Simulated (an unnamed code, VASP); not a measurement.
**Two plane-wave programs on TiC**

Contents of INCAR:

```
SYSTEM = TiC
  PREC = Accurate
  ENCUT = 600
  EDIFF = 1E-6
  ISMEAR = -1
  SIGMA = 0.05
  LREAL = .FALSE.
  LASPH = .TRUE.
  NELM = 80
  ALGO = Normal
  ISIF = 3
  LWAVE = .FALSE.
  LCHARG = .FALSE.
  GGA = RP
  IBRION = 2
  NSW = 60
  EDIFFG = -0.01
```

KPOINTS

```
regular mesh
0
G
  11 11 11
  0 0 0
```

POSCAR

```
TiC
1.0
    0.0000000000      2.1657188437      2.1657188437
    2.1657188437      0.0000000000      2.1657188437
    2.1657188437      2.1657188437      0.0000000000
Ti C
1 1
Direct
    0.0000000000      0.0000000000      0.0000000000
    0.5000000000      0.5000000000      0.5000000000
```

input.yaml

```yaml
crystal:
  lattice:
    - [0.0, 2.1657188437, 2.1657188437]
    - [2.1657188437, 0.0, 2.1657188437]
    - [2.1657188437, 2.1657188437, 0.0]
  atoms:
    - { symbol: Ti, position: [0.0, 0.0, 0.0] }
    - { symbol: C, position: [0.5, 0.5, 0.5] }
hamiltonian:
  xc: rpbe
  pseudopotentials: { kind: paw }
kpoints:
  mp_grid: { grid: [11, 11, 11] }
scf:
  occupations: { method: fermi_dirac, width: 0.05 }
output:
  forces: true
  stress: true
relax:
  f_tol: 0.01
  max_steps: 40
  cell: { stress_tol: 0.05 }
```

The cell is a database's computed one.

Alike in both runs: task relaxation of cell and atoms; functional RPBE; k mesh 11 × 11 × 11; occupations fermi-dirac, width 0.05 eV; no spin polarisation.

```csv
,VASP,unnamed code
version,VASP 6.6.1,unnamed code
potentials or method,"VASP PAW PBE potentials, release 64 (Ti_sv, C)",unnamed-code PAW
plane-wave cutoff (eV),600,420
valence electrons in the cell,16,16
```

|  | VASP | unnamed code | unnamed code less VASP |
| --- | --- | --- | --- |
| relaxed volume (Å³/atom) | 10.36 | 10.36 | -0.005 |
| relaxed cell length with the largest relative difference (Å) | 3.083 | 3.083 | -0.0005 |
| energy change over the relaxation (meV/atom) | -3 | -3 | 0.0 |

Caveats: the PAW data sets were made with another functional, which shifts forces and pressure a little (VASP); the plane-wave basis is chosen anew once the cell has moved, so the energies of steps on either side of that aren't comparable (unnamed code); the PAW data sets come from PBE, with cores solved anew for the run's functional, which leaves a small shift of forces and pressure (unnamed code).

How long it took:

- unnamed code: 2.3 s of wall time on 2 threads of an Arm Neoverse V1, started by `dft run input.yaml --threads 2 --pin off --max-ram 5120MiB --backend cpu --events-out ev --progress --plain --runs-dir out`.

Each time is that of a single run on a host shared with other jobs, which can slow it. The unnamed code's time covers its whole relaxation, of 4 steps. The unnamed code was a development build.
